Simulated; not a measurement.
ReSe2:

```xyz
12
Lattice="6.6065 0.0000 0.0000 -3.2505 5.8811 0.0000 -1.7332 -1.2021 6.3880" Properties=species:S:1:pos:R:3 pbc="T T T"
Re   -1.4743    3.4930    3.2304
Re    3.0970    1.1860    3.1576
Re    1.4531    3.4964    3.2342
Re    0.1697    1.1826    3.1537
Se   -3.2875    4.8131    1.8595
Se    4.9103   -0.1341    4.5284
Se   -3.3100    2.8169    4.9698
Se    4.9327    1.8621    1.4181
Se   -0.0416    2.8296    4.9647
Se    1.6643    1.8494    1.4232
Se    0.0158    4.8131    1.8595
Se    1.6070   -0.1341    4.5284
```

- Program: an electronic-structure code
- Task: relaxation of cell and atoms
- Functional: revPBE
- Dispersion: D4
- Potentials or basis: built-in PAW
- Cutoff: 420 eV (not typed: the program's choice for these potentials)
- k mesh: 5 × 5 × 4
- Occupations: fermi-dirac, width 0.05 eV
- Spin: no spin polarisation

At the start: volume 20.68 Å³/atom.

Problem. Where does the relaxation end?

Solution. It ends after 16 steps and the volume is 19.63 Å³/atom (-5.1 %); space group P-1 (No. 2, to 0.05 Å).

Step by step:
| step | energy change (eV) | largest force (eV/Å) | volume (Å³) |
| --- | --- | --- | --- |
| 1 | 0.0000 | 3.0432 | 248.19 |
| 2 | -1.1209 | 0.9839 | 242.30 |
| 3 | -1.2562 | 0.1686 | 239.93 |
| 4 | -1.2745 | 0.1216 | 238.99 |
| 5 | -1.2839 | 0.0659 | 238.52 |
| 6 | -1.2861 | 0.0238 | 238.33 |
| 7 | -1.2870 | 0.0252 | 237.91 |
| 8 | -1.2878 | 0.0296 | 238.17 |
| 9 | -1.2957 | 0.0890 | 238.03 |
| 10 | -1.3059 | 0.0573 | 236.42 |
| 11 | -1.3105 | 0.0281 | 236.23 |
| 12 | -1.3113 | 0.1680 | 235.98 |
| 13 | -1.3140 | 0.0062 | 235.55 |
| 14 | -1.3146 | 0.0065 | 235.55 |
| 15 | -1.3148 | 0.0040 | 235.52 |
| 16 | -1.3148 | 0.0040 | 235.52 |

Final structure:
```
Re Se
1.0
     6.60954   -0.06668    0.04052
    -3.31139    5.87642   -0.68928
    -1.68267   -1.90396    6.30819
Re Se
4 8
Direct
  0.25451 0.68682 0.51206
  0.74549 0.31318 0.48794
  0.69892 0.71118 0.50395
  0.30108 0.28882 0.49605
  0.99089 0.81051 0.29508
  0.00911 0.18949 0.70492
  0.05195 0.72918 0.77721
  0.94805 0.27082 0.22279
  0.56085 0.69364 0.81222
  0.43915 0.30636 0.18778
  0.46791 0.83094 0.26554
  0.53209 0.16906 0.73446
```

Caveat: the plane-wave basis is chosen anew once the cell has moved, so the energies of steps on either side of that aren't comparable; the PAW data sets come from PBE, with cores solved anew for the run's functional, which leaves a small shift of forces and pressure.

Timing: the revPBE+D4 cell relaxation behind this (12 atoms in its input) needed 18 min on 2 threads of Arm Neoverse V1, with a peak memory of 1.3 GiB. The command was `dft run input.yaml --threads 2 --pin off --max-ram 5120MiB --backend cpu --events-out ev --progress --plain --runs-dir out`. The host was shared, so the time is rough. The program was a development build.
